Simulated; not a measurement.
The calculation used DFT PBE, scalar-relativistic, plane waves, PAW. All cells share a 420 eV cutoff and Γ-centred k meshes spaced at most about 0.3 Å⁻¹ (about 0.25 or finer for metals, 2π included). Spin is collinear.

Each guess is relaxed in cell and atoms at zero pressure, on a coarse mesh first where it starts far from rest and then on a converged one. The steps can't lower the symmetry of the start, but it can rise. Energies are static (0 K, no zero-point motion).

Two unrelaxed guesses for Sr2RuO4:

A. (collinear spin from parallel moments)

```cif
data_structure
_symmetry_space_group_name_H-M 'P-3m1'
_symmetry_Int_Tables_number 164
_cell_length_a 4.7675
_cell_length_b 4.7675
_cell_length_c 6.9401
_cell_angle_alpha 90.000
_cell_angle_beta 90.000
_cell_angle_gamma 120.000
_cell_volume 136.61
loop_
_atom_site_label
_atom_site_type_symbol
_atom_site_symmetry_multiplicity
_atom_site_Wyckoff_symbol
_atom_site_fract_x
_atom_site_fract_y
_atom_site_fract_z
_atom_site_occupancy
Sr1 Sr 2 d 0.33333 0.66667 0.73504 1
Ru1 Ru 1 b 0.00000 0.00000 0.50000 1
O1 O 3 f 0.50000 0.00000 0.50000 1
O2 O 1 a 0.00000 0.00000 0.00000 1
```

B. (collinear spin from parallel moments)

```cif
data_structure
_symmetry_space_group_name_H-M 'P6/mmm'
_symmetry_Int_Tables_number 191
_cell_length_a 4.8493
_cell_length_b 4.8493
_cell_length_c 5.4387
_cell_angle_alpha 90.000
_cell_angle_beta 90.000
_cell_angle_gamma 120.000
_cell_volume 110.76
loop_
_atom_site_label
_atom_site_type_symbol
_atom_site_symmetry_multiplicity
_atom_site_Wyckoff_symbol
_atom_site_fract_x
_atom_site_fract_y
_atom_site_fract_z
_atom_site_occupancy
Sr1 Sr 2 d 0.33333 0.66667 0.50000 1
Ru1 Ru 1 a 0.00000 0.00000 0.00000 1
O1 O 4 h 0.33333 0.66667 0.09942 1
```

Task: Which guess leads to the lower structure, and by how much?

Result: A ends lower, by 1.19 eV/atom. A: P-3m1 at 19.5 Å³/atom → P-3m1 at 16.5 Å³/atom; B: P6/mmm at 15.8 Å³/atom → P6/mmm at 27.8 Å³/atom. Counting O atoms around Ru and Sr (those within 1.25 times the shortest such distance or 1.15 times the sum of covalent radii; a plus sign parts nearer from farther groups; the shortest distance is added where it is long for a bond), the end of A has Sr 3+3, Ru 6 and the end of B has Sr 2, Ru 12 from 3.7 Å. The end of B holds O–O pairs (shortest 1.35 Å, as in superoxide); in the end of A the shortest O–O distance is 2.15 Å. End of A. Conventional cell: a = 4.305 Å, c = 7.185 Å. Sr has 3 O at 2.50 Å, 3 O at 2.86 Å and 3 Ru at 3.30 Å; around Ru lie 6 O at 2.15 Å and 6 Sr at 3.30 Å; O on a site of symmetry -3m is surrounded by 6 Sr at 2.86 Å; 1 more site not described. End of B. Conventional cell: a = 6.279 Å, c = 5.709 Å. Sr has 2 O at 2.18 Å; around Ru lie 12 O at 3.69 Å (long contacts); O has 1 O at 1.35 Å, 1 Sr at 2.18 Å, 1 Sr at 3.53 Å, 3 O at 3.63 Å and 3 Ru at 3.69 Å.

Ends held by symmetry can be saddle points. Neither end is the lowest form computed: that has space group I4/mmm (No. 139), is reached from a cell as deposited in COD and lies 1.18 eV/atom below the better end. The magnetic state reached may not be the lowest. Some types were kept out of the candidates beforehand, so the set may lack a known form.
